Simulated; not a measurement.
# AgCl: stiffness from a series of strains

```
CELL_PARAMETERS angstrom
1.87091 -5.55660 0.00000
1.87091 5.55660 0.00000
0.00000 0.00000 3.92404
ATOMIC_POSITIONS crystal
Ag 0.39656 0.60344 0.75000
Ag 0.60344 0.39656 0.25000
Cl 0.86545 0.13455 0.25000
Cl 0.13455 0.86545 0.75000
```

Atoms are numbered in the order listed.

Conventional cell: a = 3.742 Å, b = 11.113 Å, c = 3.924 Å, α = 90.00°, β = 90.00°, γ = 90.00°. Ag (atom 1) is surrounded by 5 Cl at 2.73 to 2.91 Å and 2 Ag at 3.02 Å. Cl (atom 3) is surrounded by 5 Ag at 2.73 to 2.91 Å.

The cell is the one relaxed in the Materials Project (mp-570858), not relaxed further here; entries there can be hypothetical.

Method: DFT, PBE, all-electron LAPW, scalar-relativistic.

Settings: a Γ-centred 9×9×8 k mesh, Fermi–Dirac smearing of 0.03 eV, basis error target 1 meV/atom, no spin polarisation.

The strain is applied along the Cartesian axes of the cell as listed (the other components stay zero). Fractional coordinates are held (clamped ions).

σ is the change of stress from the unstrained cell, whose pressure is 1.70 GPa (positive in compression); in σ tension is positive, so slopes are stress–strain coefficients at that pressure.

Only quantities that a quadratic follows smoothly over the whole series are listed; rougher ones are left out.

```tsv
εxx = εyy	σzz (GPa)	σxx (GPa)
-0.0300	-3.86	-4.06
-0.0200	-2.43	-2.59
-0.0100	-1.15	-1.24
0.0000	0.00	0.00
0.0200	1.93	2.19
0.0300	2.74	3.16
```

**Question.** Fit the series and read off the stiffness at zero strain.

**Answer.** Least-squares fits y = p0 + p1 x + p2 x² to the rows give σzz (GPa): p1 = 110, p2 = -630; σxx (GPa): p1 = 120, p2 = -500. So C13 + C23 = 110 GPa and C11 + C12 = 120 GPa, for these axes.

**Question.** One run, at εxx = εyy = 0.0100, is withheld. Predict its row.

**Answer.** The fits give 1.04, 1.15; the run gave 1.02, 1.14.

Timing: 7 timed runs behind this (inputs of 4 atoms) took 79 s to 1.8 min of wall time each (median 85 s), on one thread of Arm Neoverse V2 (where recorded). Some hosts were shared, so the times are rough. The program was a development build.
